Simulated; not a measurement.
**HgBr (I4/mmm), two-dimensional strain map**

Level of theory: DFT PBEsol, scalar-relativistic, plane waves, PAW. Settings: plane waves to 420 eV, k-mesh 8×8×8 (Γ-centred), Gaussian smearing 0.05 eV. Spin–orbit coupling is left out, which matters for the heavy elements here. No spin polarisation. Energies are free energies at this smearing, counted from the undisturbed cell; pressure is positive in compression.

Zero of the scan (as given, not relaxed at this level; it stands at 0.2 GPa, and it needn't be the usual structure):

```yaml
crystal:
  lattice:
    - [-2.33000, 2.33000, 5.56000]
    - [2.33000, -2.33000, 5.56000]
    - [2.33000, 2.33000, -5.56000]
  atoms:
    - { symbol: Hg, position: [0.10800, 0.10800, 0.00000] }
    - { symbol: Hg, position: [0.89200, 0.89200, 0.00000] }
    - { symbol: Br, position: [0.35800, 0.35800, 0.00000] }
    - { symbol: Br, position: [0.64200, 0.64200, 0.00000] }
```

The cell is strained by p along both x and y and by q along z, fractional coordinates fixed. Points are written (p, q).

Energy above the undisturbed cell in meV/atom (a dash: not computed):

```
 p \ q  -0.050  -0.025  0.000  0.025  0.050
-0.050   108.8    35.0   -5.0  -20.4  -18.4
-0.025    92.8    25.6   -7.9  -16.9   -8.7
 0.000    89.4    27.8    0.0   -3.5   10.2
 0.025    94.8    38.0   15.1   16.4   34.8
 0.050   106.0    53.4   34.6   40.2   62.8
```

Pressure in GPa:

| p \ q | -0.050 | -0.025 | 0.000 | 0.025 | 0.050 |
| --- | --- | --- | --- | --- | --- |
| -0.050 | 9.3 | 5.6 | 2.8 | 0.7 | -1.0 |
| -0.025 | 7.2 | 3.8 | 1.2 | -0.7 | -2.1 |
| 0.000 | 5.7 | 2.5 | 0.2 | -1.6 | -2.9 |
| 0.025 | 4.6 | 1.6 | -0.6 | -2.2 | -3.4 |
| 0.050 | 3.8 | 1.0 | -1.1 | -2.6 | -3.7 |

Gap on the k-mesh in eV:

| p \ q | -0.050 | -0.025 | 0.000 | 0.025 | 0.050 |
| --- | --- | --- | --- | --- | --- |
| -0.050 | 1.63 | 1.29 | 0.98 | 0.72 | 0.48 |
| -0.025 | 1.88 | 1.53 | 1.22 | 0.95 | 0.70 |
| 0.000 | 2.09 | 1.75 | 1.43 | 1.15 | 0.90 |
| 0.025 | 2.26 | 1.93 | 1.62 | 1.33 | 1.07 |
| 0.050 | 2.36 | 2.07 | 1.77 | 1.48 | 1.22 |

Run times: 24 of the runs behind this (PBEsol single point; inputs of 4 atoms) took 9.9 to 18 s of wall time each (median 12 s), on one thread of Arm Neoverse V1. Launch command: `dft run input.yaml --threads 1 --pin off --max-ram 2560MiB --backend cpu --events-out ev --progress --plain --runs-dir out`. The hosts were shared, so the times are rough. The program was a development build.
